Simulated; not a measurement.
## Relaxation of SrC2

Theory: DFT PBEsol, scalar-relativistic, plane waves, PAW. Run with 420 eV cutoff, 8×8×4 k-mesh, Gaussian smearing of 0.02 eV, no spin polarisation.

What was changed: relaxed at 1 GPa.

Command:

```bash
dft run input.yaml --threads 1 --pin off --max-ram 2560MiB --backend cpu --events-out ev --progress --plain --runs-dir out
```

Input:

```yaml
crystal:
  lattice:
    - [3.4661044242, -2.1767224494, -0.0195081094]
    - [3.4661044242, 2.1767224494, -0.0195081094]
    - [-2.2793663439, 0.0, 7.3567639275]
  atoms:
    - { symbol: Sr, position: [0.8252730002, 0.1747269998, 0.25] }
    - { symbol: Sr, position: [0.1747269998, 0.8252730002, 0.75] }
    - { symbol: C, position: [0.1303002778, 0.4231528229, 0.0590101972] }
    - { symbol: C, position: [0.5768471771, 0.8696997222, 0.4409898028] }
    - { symbol: C, position: [0.8696997222, 0.5768471771, 0.9409898028] }
    - { symbol: C, position: [0.4231528229, 0.1303002778, 0.5590101972] }
basis:
  ecutwfc: 420
kpoints:
  mp_grid: { grid: [8, 8, 4] }
hamiltonian:
  xc: pbesol
scf:
  occupations: { method: gaussian, width: 0.02 }
output:
  forces: true
  stress: true
  eigenvalues: true
relax:
  adjacent_minimum: "off"
  f_tol: 0.008
  max_steps: 50
  cell: { stress_tol: 0.08, p_target: 1.0 }
```

F is the free energy. Steps run on the plane waves of an earlier cell, but the last one, and at times one on the way, on a freshly chosen basis, so a repeated geometry can differ a little in energy. The relaxation lowers the enthalpy F + PV at the target pressure, so F itself can rise.

Steps:

```tsv
step	F − F(1) (eV)	largest force component (eV/Å)	V (Å³/atom)	P (GPa)
1	0.0000	0.201	18.469	0.84
2	0.0176	0.033	17.991	1.91
3	0.0024	0.042	18.296	1.06
4	0.0028	0.006	18.277	1.02
5	0.0040	0.006	18.277	1.01
```

Relaxed structure:

```yaml
crystal:
  lattice:
    - [3.44824, -2.17276, -0.01116]
    - [3.44824, 2.17276, -0.01116]
    - [-2.25008, 0.00000, 7.32589]
  atoms:
    - { symbol: Sr, position: [0.82770, 0.17230, 0.25000] }
    - { symbol: Sr, position: [0.17230, 0.82770, 0.75000] }
    - { symbol: C, position: [0.13315, 0.42322, 0.05858] }
    - { symbol: C, position: [0.57678, 0.86685, 0.44142] }
    - { symbol: C, position: [0.86685, 0.57678, 0.94142] }
    - { symbol: C, position: [0.42322, 0.13315, 0.55858] }
```

The structure is monoclinic, space group C2/c (No. 15). Conventional cell: a = 6.897 Å, b = 4.346 Å, c = 7.664 Å, α = 90.00°, β = 107.26°, γ = 90.00°. Sr (site symmetry 2) is surrounded by 8 C at 2.72 to 2.91 Å. Around C (site symmetry 1) lie 1 C at 1.26 Å.

The run converged. The run took 66 s on 1 thread of Arm Neoverse V1, with other jobs on the host, peak memory 0.46 GiB.